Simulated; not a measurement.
Deforming Sn

```
Sn
1.0
     0.00000    3.28499    3.28499
     3.28499    0.00000    3.28499
     3.28499    3.28499    0.00000
Sn
2
Direct
  0.50000 0.50000 0.50000
  0.75000 0.75000 0.75000
```

Atom numbers follow the list: Sn1, Sn2.

Structure from Materials Project entry mp-117 (possibly hypothetical), not relaxed further.

No spin–orbit coupling, which matters for the heavy atoms here.

These are results of DFT, r2SCAN, all-electron LAPW, scalar-relativistic, not measurements.

The runs use a Γ-centred 9×9×9 k mesh, Fermi–Dirac smearing of 0.08 eV, basis error target 1 meV/atom, no spin polarisation.

The unchanged cell is at -0.04 GPa.

In a metal, stresses and small energies carry noise from the k mesh.

x, y and z are the Cartesian axes of the cell as listed; fractional coordinates follow a strain, and an engineering shear is twice the off-diagonal strain component.

With z strained by -1.5 % at fixed volume: energy change +1 meV/atom; stress change (xx, yy, zz, yz, xz, xy) -0.26, -0.26, 0.50, 0.00, 0.00, 0.00 GPa, compression positive.

(1) With this change (xy engineering shear strain of -1 %), what becomes of the energy and stress and forces?

(2) With this change (atom 2 (Sn) moved by (0.0000, 0.0000, 0.0800) Å), what becomes of the energy and stress and forces?

(3) What force constant does this one finite step give for Sn2 along its displacement (all its periodic images move with it)?

Answers

(1) Energy change under 1 meV/atom; stress change (xx, yy, zz, yz, xz, xy) 0.01, 0.01, 0.01, 0.00, 0.00, 0.49 GPa, compression positive; change of the force on Sn1 (0.000, 0.000, -0.082) eV/Å.

(2) Energy change +12 meV/atom; stress change (xx, yy, zz, yz, xz, xy) 0.15, 0.15, 0.05, 0.00, 0.00, -1.50 GPa, compression positive; change of the force on Sn2 (0.000, 0.000, -0.603) eV/Å.

(3) k = −ΔF·u/|u|² = 7.54 eV/Å², so the force pulls the atom back.

Timing: 4 timed runs behind this (inputs of 2 atoms) took 24 to 40 s of wall time each, on one thread of Arm Neoverse V1 (where recorded). Some hosts were shared, so the times are rough. The program was a development build.
